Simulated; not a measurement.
Crystal: YNi2P2.

```xyz
5
Lattice="-1.9295 1.9295 4.6660 1.9295 -1.9295 4.6660 1.9295 1.9295 -4.6660" Properties=species:S:1:pos:R:3 pbc="T T T"
Y     0.0000    0.0000    0.0000
Ni    1.9295    0.0000    2.3330
Ni    0.0000    1.9295    2.3330
P     0.0000    0.0000    5.8325
P     0.0000    0.0000    3.4995
```

```yaml
Program: an electronic-structure code
Task: relaxation of cell and atoms
Functional: PBE
Dispersion: D4
Potentials_or_basis: built-in PAW
Cutoff: "420 eV (not typed: the program's choice for these potentials)"
k_mesh: 7 × 7 × 7
Occupations: fermi-dirac, width 0.05 eV
Spin: collinear spin, ferromagnetic start
Starting_moments: "[0.0, 1.0, 1.0, 0.0, 0.0] μB"
```

At the start: volume 13.90 Å³/atom.

Where does the relaxation end?

It ends after 6 steps and the volume is 13.72 Å³/atom (-1.3 %); space group I4/mmm (No. 139, to 0.05 Å); moment 0.00 μB per cell.

Step by step:
| step | energy change (eV) | largest force (eV/Å) | volume (Å³) |
| --- | --- | --- | --- |
| 1 | 0.0000 | 0.3137 | 69.49 |
| 2 | -0.0101 | 0.1666 | 68.76 |
| 3 | -0.0116 | 0.0427 | 68.51 |
| 4 | -0.0117 | 0.0122 | 68.66 |
| 5 | -0.0117 | 0.0004 | 68.61 |
| 6 | -0.0115 | 0.0004 | 68.61 |

Final structure:
```xyz
5
Lattice="-1.9173 1.9173 4.6661 1.9173 -1.9173 4.6661 1.9173 1.9173 -4.6661" Properties=species:S:1:pos:R:3 pbc="T T T"
Y     0.0000    0.0000    0.0000
Ni    1.9173    0.0000    2.3330
Ni    0.0000    1.9173    2.3330
P     0.0000    0.0000    5.8107
P     0.0000    0.0000    3.5214
```

Caveat: the plane-wave basis is chosen anew once the cell has moved, so the energies of steps on either side of that aren't comparable; pairwise dispersion overbinds metals, which lowers pressure and volume; the starting moments weren't kept.

The PBE+D4 cell relaxation behind this (5 atoms in its input) took 81 s of wall time on 2 threads of Intel Xeon Platinum 8259CL (Skylake/Cascade Lake), with a peak memory of 0.59 GiB. Command: `dft run input.yaml --threads 2 --pin off --max-ram 5632MiB --backend cpu --events-out ev --progress --plain --runs-dir out`. The host was shared, so the time is rough. The program was a development build.
